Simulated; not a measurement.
Debugging a comparison of functionals at one structure of HgTe, space group I-4m2 (the Python package of the program (0.2.0)).

`hgte_xc.py`
```python
# -*- coding: utf-8 -*-
"""One structure of HgTe under several functionals."""

import dft as az
import pandas as pd

CUTOFF = 510
KGRID = (8, 8, 8)
OCCUPATIONS = "Fixed"

cell = (
    az.Lattice.from_parameters(6.091206, 6.091206, 3.11882, alpha=90, beta=90, gamma=90)
    .space_group(119, hermann_mauguin="I-4m2")
    .atom("Hg", (0.0, 0.5, 0.25))
    .atom("Te", (0.0, 0.0, 0.0))
    .primitive()
)

calc = (
    cell.calculation()
    .basis(CUTOFF)
    .kpoints(*KGRID, center="gamma")
    .occupations(OCCUPATIONS)
    .band_table()
)

rows = []
for value in ["pbesol", "blyp", "lda"]:
    r = calc.functional(value).run(threads=1).report
    rows.append((value, r["free_energy_ev"] / len(r["lattice"]["sites"]), r["n_iterations"], r["gap_by_band_count_ev"], r["n_kpoints"]))

table = pd.DataFrame(rows, columns=["functional", "F/atom (eV)", "iterations", "gap by band count (eV)", "k-points"])
print(table.round(5).to_string(index=False))
```

Output of `python hgte_xc.py`:
```text
RunWarning: iter 1: σ=0 fill of 18 bands saw a band overlap (occupied 12.3682 eV > unoccupied 9.3739 eV) — on an unconverged iterate often a transient of an unconverged empty band; one that stands at the close is told there (band_overlap_at_count); if the run fails to converge, the spectrum is likely genuinely metallic at σ=0 — use a smearing of finite width or the tetrahedron method (which not every kind of run takes: see the entry of scf.occupations.method in the input reference), with at [...]
RunWarning: the bands overlap at the fill by count (18 filled at each k-point of a channel): the highest filled level, 12.347405 eV at k-index 4, stands 3.0042 eV over the lowest empty one, 9.343202 eV at k-index 54, so that a fill of the lowest levels lies lower and no gap is reported. A metal, or a carrier in a host's bands, wants a smearing of finite width or the tetrahedron method (`scf.occupations.method`). A defect's level that its images broaden is meant whole, and this fill is then the [...]
functional  F/atom (eV)  iterations  gap by band count (eV)  k-points
    pbesol -10284.59581           6                -3.00420        59
      blyp -10418.79021           6                -2.86944        59
       lda -10174.61990           6                -2.95682        59
```
(Warnings from the package without file and line, shortened, repeats left out.)

The script ran to its end, but the result can't be trusted. Why?

The fault: fixed occupations, though the bands overlap at this level of theory. The change:

```diff
--- before
+++ after
@@ -8,3 +8,4 @@
 KGRID = (8, 8, 8)
-OCCUPATIONS = "Fixed"
+OCCUPATIONS = "fermi_dirac"
+SIGMA = 0.05
 
@@ -22,4 +23,3 @@
     .kpoints(*KGRID, center="gamma")
-    .occupations(OCCUPATIONS)
-    .band_table()
+    .occupations(OCCUPATIONS, width=SIGMA)
 )
@@ -29,5 +29,5 @@
     r = calc.functional(value).run(threads=1).report
-    rows.append((value, r["free_energy_ev"] / len(r["lattice"]["sites"]), r["n_iterations"], r["gap_by_band_count_ev"], r["n_kpoints"]))
+    rows.append((value, r["free_energy_ev"] / len(r["lattice"]["sites"]), r["n_iterations"], r["n_kpoints"]))
 
-table = pd.DataFrame(rows, columns=["functional", "F/atom (eV)", "iterations", "gap by band count (eV)", "k-points"])
+table = pd.DataFrame(rows, columns=["functional", "F/atom (eV)", "iterations", "k-points"])
 print(table.round(5).to_string(index=False))
```

The mended script runs so:

Output of `python hgte_xc.py`:
```text
functional  F/atom (eV)  iterations  k-points
    pbesol -10284.78036           7        59
      blyp -10418.96886           6        59
       lda -10174.80287           6        59
```

Reading the output:
- BLYP can be off by several per cent in the lattices of metals, and by several GPa in the pressure at a fixed cell.
- Spin-orbit coupling, which matters for elements this heavy, is left out.
- The structure comes from a database of computed cells and needn't be a stable or known phase.
- Total energies of different functionals can't be compared; pressures, moments and gaps at this one structure can.
- The whole script took 15 s on 1 thread of AMD EPYC 7B13 (Zen 3), on a shared host, peak memory 0.55 GiB.
